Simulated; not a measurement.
NaTiO2 under changes of volume

One of the cells (10.613 Å³/atom); the others are scaled copies at fixed shape and fractional positions:

```xyz
4
Lattice="1.5066 0.8698 5.3990 -1.5066 0.8698 5.3990 0.0000 -1.7397 5.3990" Properties=species:S:1:pos:R:3 pbc="T T T"
Ti    0.0000    0.0000    8.0986
Na    0.0000    0.0000    0.0000
O     0.0000    0.0000    3.8257
O     0.0000    0.0000   12.3714
```

The cell comes from a database or a generator and needn't be the stable form of this composition.

* Program: an electronic-structure code
* Functional: PBEsol
* Potentials or basis: all-electron LAPW, scalar-relativistic
* Cutoff: 339 eV (chosen from the basis error)
* Basis error allowed: 0.002 eV/atom
* k mesh: 10 × 10 × 10
* Occupations: fermi-dirac, width 0.05 eV
* Spin: no spin polarisation

| volume (Å³/atom) | energy over the lowest point (meV/atom) | pressure (GPa) | largest force (eV/Å) |
| --- | --- | --- | --- |
| 9.976 | 8.04 | 7.1 | 0.580 |
| 10.188 | 1.48 | 3.0 | 0.359 |
| 10.401 | 0.00 | -0.6 | 0.155 |
| 10.613 | 3.07 | -3.9 | 0.034 |
| 10.825 | 10.20 | -6.8 | 0.208 |
| 11.038 | 21.00 | -9.4 | 0.369 |
| 11.250 | ? | ? | ? |

**Question.** What does the run at 11.250 Å³/atom give?

**Answer.** Energy over the lowest point 35.06 meV/atom; pressure -11.7 GPa; largest force 0.519 eV/Å.

Worked out: A Birch-Murnaghan fit of order 3 (a polynomial in V^(-2/3)) to the other rows has its minimum at 10.36 Å³/atom with B0 = V·E''(V) = 171 GPa and B' = 4.5 at fixed shape and positions, which overstates the stiffness. It gives 35.00 meV/atom at 11.250 Å³/atom, against the run's 35.06, and -dE/dV = -11.7 GPa, against -11.7.

Energies are extrapolated to zero smearing.

Caveats: an odd number of electrons without spin polarisation forces a metal; a magnetic or distorted state may lie lower.

The runs don't all hold the same shells in valence.

Run times: 7 timed runs behind this (PBEsol single point; inputs of 4 atoms) took 32 to 33 s of wall time each (median 32 s), on 2 threads of Arm Neoverse V1. Launch command: `dft run input.yaml --threads 2 --pin off --max-ram 6144MiB --backend cpu --events-out ev --progress --plain --runs-dir out`. The hosts were shared, so the times are rough. The program was a development build.
